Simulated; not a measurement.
## NiI2: the effect of starting spin order

The system is NiI2.

```
CELL_PARAMETERS angstrom
1.94600 1.12352 6.54467
-1.94600 1.12352 6.54467
0.00000 -2.24705 6.54467
ATOMIC_POSITIONS crystal
I 0.75000 0.75000 0.75000
I 0.25000 0.25000 0.25000
Ni 0.00000 0.00000 0.00000
```

Alike in all runs:

| Property | Result |
| --- | --- |
| Program | unnamed code |
| Task | single point |
| Functional | PBE |
| Potentials or basis | built-in PAW |
| Cutoff | 420 eV (not typed: the program's choice for these potentials) |
| k mesh | 8 × 8 × 8 |
| Occupations | fermi-dirac, width 0.05 eV |

Problem. One run gave: energy over the lowest run 101.3 meV/atom; pressure -2.4 GPa; largest force 0.84 eV/Å; final net moment 0.00 μB; final largest site moment 0.00 μB. Which starting spin order did it use?
A. spin off
B. random
C. fm

Solution. A.

```tsv
starting spin order	spin	starting moments	energy over the lowest run (meV/atom)	pressure (GPa)	largest force (eV/Å)	final net moment (μB)	final largest site moment (μB)
spin off	no spin polarisation	-	101.3	-2.4	0.84	0.00	0.00
fm	collinear spin, ferromagnetic start	[0.0, 0.0, 1.0] μB	0.0	-0.2	0.80	1.96	1.28
random	collinear spin, random start	[0.0, 0.0, 1.18] μB	0.0	-0.2	0.80	1.96	1.28
```

Cost: 3 timed runs behind this (PBE single point; inputs of 3 atoms) took 5.6 to 22 s of wall time each, on 2 threads of Arm Neoverse V1. Launch command: `dft run input.yaml --threads 2 --pin off --max-ram 5632MiB --backend cpu --events-out ev --progress --plain --runs-dir out`. The hosts were shared with other jobs. The program was a development build.
